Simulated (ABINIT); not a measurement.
Runs of ABINIT 10.8.3 (patched build) on SrSi. The structure is orthorhombic, space group Cmcm (No. 63). Conventional cell: a = 4.830 Å, b = 11.330 Å, c = 4.040 Å, α = 90.00°, β = 90.00°, γ = 90.00°. Sr (site symmetry m2m) has 7 Si at 3.26 to 3.36 Å as nearest neighbours. Si (site symmetry m2m) is surrounded by 2 Si at 2.51 Å. 

```tsv
level	potentials or basis	cell	cutoff (eV)	gap on the mesh (eV)	pressure (GPa)	largest force (eV/Å)
PBEsol	PseudoDojo NC SR PBEsol v0.4.1 standard	as given	925	none	-1.7	0.33
LDA	PseudoDojo NC SR LDA v0.4.1 standard	as given	707	none	-	0.35
PBEsol	PseudoDojo NC SR PBEsol v0.4.1 standard	as given	762	none	(a)	0.33
PBEsol	PseudoDojo NC SR PBEsol v0.4.1 standard	atoms moved at random	762	none	-1.5	1.39
```

Alike in all rows: task single point; no spin polarisation; k mesh 4 × 4 × 5; smearing fermi-dirac 0.05 eV.

Problem. Fill in the values left out.

Solution. (a) -2.0.

Caveats: the cutoff is short for stress, so the pressure is rough (some runs).

A k mesh can miss the band edges, and the runs leave out spin-orbit coupling on Sr.

A gap of «none» marks a metal or a gap under the smearing width.

Wall-clock times with 4 atoms in the input: LDA single point, 68 s; PBEsol single point (3 runs), 87 s to 2.6 min each. They ran on one thread of various AMD EPYC, Arm Neoverse and Intel Xeon processors. Launch command: `abinit run.abi > log 2>&1`. This isn't a like-for-like benchmark. The hosts were shared with other jobs, which can slow a run.
